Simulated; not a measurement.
## InP₃: field gradients at two levels of theory

Cell: a COD entry, its atoms then relaxed with PBE in this cell.

```cif
data_InP3
_symmetry_space_group_name_H-M 'R-3m:H'
_symmetry_Int_Tables_number 166
_cell_length_a 7.4490
_cell_length_b 7.4490
_cell_length_c 9.8850
_cell_angle_alpha 90.000
_cell_angle_beta 90.000
_cell_angle_gamma 120.000
loop_
_atom_site_label
_atom_site_type_symbol
_atom_site_symmetry_multiplicity
_atom_site_Wyckoff_symbol
_atom_site_fract_x
_atom_site_fract_y
_atom_site_fract_z
In In 6 c 0.0000 0.0000 0.2741
P P 18 h 0.1845 0.8155 0.6108
```

One atom of each set is listed; the run and its k-mesh use a cell of 8 atoms with edges of 5.42, 5.42, 5.42 Å.

First run. The numbers come from a DFT calculation (PBE, plane waves and PAW, scalar-relativistic, 420 eV cutoff, Γ-centred 9×9×9 k-points, Fermi–Dirac smearing 0.05 eV).

| site | V_zz (10²¹ V/m²) | η |
| --- | --- | --- |
| In | 5.73 | 0.00 |
| P | -4.85 | 0.87 |

Second run. The same atoms and settings, except that the functional is LDA.

(1) Given the first result, estimate the second.

## Answers

(1) 

| site | V_zz | η | change of V_zz |
| --- | --- | --- | --- |
| In | 5.68 | 0.00 | -0.05 |
| P | -4.41 | 0.93 | +0.44 |

The largest change of V_zz is on P, from -4.85 to -4.41. In per cent, |V_zz| changes by -1 on In, -9 on P (all sites that start above 2).

The run finds no gap above 0.1 eV (a metal, or nearly one), so the gradients can move by 10 % or more with the k-mesh. Without spin–orbit coupling (the program notes it for In) the gradients can shift by some per cent, and by up to a factor of two, as the program warns.

Cost: of two timed runs behind this (inputs of 8 atoms), the shorter took 26 s of wall time and the longer 61 s, on one thread of Intel Xeon Platinum 8488C (Sapphire Rapids). Launch command: `dft run input.yaml --threads 1 --pin off --max-ram 3072MiB --backend cpu --events-out ev --progress --plain --runs-dir out`. The hosts were shared with other jobs. The program was a development build.
